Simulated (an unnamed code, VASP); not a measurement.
## One calculation of TiO, two programs

```
Ti O
1.0
     3.03100    0.00000    0.00000
    -1.51550    2.62492    0.00000
     0.00000    0.00000    3.23770
Ti O
1 1
Direct
  0.66667 0.33333 0.00000
  0.00000 0.00000 0.50000
```

Alike in both runs: task relaxation of cell and atoms; functional BLYP; k mesh 10 × 10 × 8; occupations fermi-dirac, width 0.05 eV; no spin polarisation.

|  | VASP | unnamed code |
| --- | --- | --- |
| version | VASP 6.6.1 | unnamed code |
| potentials or method | VASP PAW PBE potentials, release 64 (Ti_sv, O) | unnamed-code PAW |
| plane-wave cutoff (eV) | 600 | 420 |
| valence electrons in the cell | 18 | 18 |

|  | VASP | unnamed code | unnamed code less VASP |
| --- | --- | --- | --- |
| gap on the k mesh at the Fermi level, each at its own relaxed structure (eV) | none | none | - |
| relaxed volume (Å³/atom) | 10.13 | 10.11 | -0.024 |
| relaxed cell length with the largest relative difference (Å) | 2.862 | 2.860 | -0.0026 |
| energy change over the relaxation (meV/atom) | -366 | -370 | -3.6 |

A gap of «none» marks a metal or a gap that the smearing closes.

Caveats: the volume moved by over 15 %; semilocal functionals often make such compounds metallic where correlation or magnetic order opens a gap, which also shifts bond lengths; the PAW data sets were made with another functional, which shifts forces and pressure a little (VASP); the volume moved by -21 % from the deposited cell, more than functionals usually miss (VASP); the plane-wave basis is chosen anew once the cell has moved, so the energies of steps on either side of that aren't comparable (unnamed code); the pressure holds a Pulay correction of +0.8 GPa for the finite cutoff (unnamed code); the volume moved by -22 % from the deposited cell, more than functionals usually miss (unnamed code).

Run times:

|  | VASP | unnamed code |
| --- | --- | --- |
| wall time | not given | 25 s |
| run on | 1 core | 2 threads |
| processor | Intel Xeon Platinum 8559C (Emerald Rapids) | Intel Xeon at 2.5 GHz (Skylake/Cascade Lake) |
| launch command | `mpirun -np 1 vasp_std > vasp.out` | `dft run input.yaml --threads 2 --pin off --max-ram 5632MiB --backend cpu --events-out ev --progress --plain --runs-dir out` |

Each run was timed once on a shared host, so it is rough. The unnamed code's time covers its whole relaxation, of 10 steps. The unnamed code was a development build. These times show the scale of the cost.
